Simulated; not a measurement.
RbCl: the effect of functional

RbCl:

```
Rb Cl
1.0
     0.00000    3.25203    3.25203
     3.25203    0.00000    3.25203
     3.25203    3.25203    0.00000
Rb Cl
1 1
Direct
  0.00000 0.00000 0.00000
  0.50000 0.50000 0.50000
```

The cell isn't the ideal one: volume scaled by 0.98.

Alike in all runs:

* Program: an electronic-structure code
* Task: single point
* Potentials or basis: all-electron LAPW, scalar-relativistic
* Basis error allowed: 0.001 eV/atom
* k mesh: 7 × 7 × 7
* Occupations: fermi-dirac, width 0.05 eV
* Spin: no spin polarisation

Question: One run gave: gap on the mesh 5.72 eV; pressure 1.0 GPa. Which functional did it use?
A. LDA
B. PBEsol
C. r2SCAN

Answer: C.

```tsv
functional	cutoff	gap on the mesh (eV)	pressure (GPa)
LDA	131 eV (chosen from the basis error)	4.66	-1.1
PBEsol	131 eV (chosen from the basis error)	4.95	0.3
r2SCAN	132 eV (chosen from the basis error)	5.72	1.0
```

Caveats: an odd mesh through Γ misses points on the zone boundary, where band edges often lie (some runs).

Runs at the PBE level aren't shown here.

Wall times with 2 atoms in the input: LDA single point, 3.8 s; PBEsol single point, 4.1 s; r2SCAN single point, 5.7 s. They ran on one thread of Arm Neoverse V1. This isn't a like-for-like benchmark. The hosts were shared with other jobs. The program was a development build.
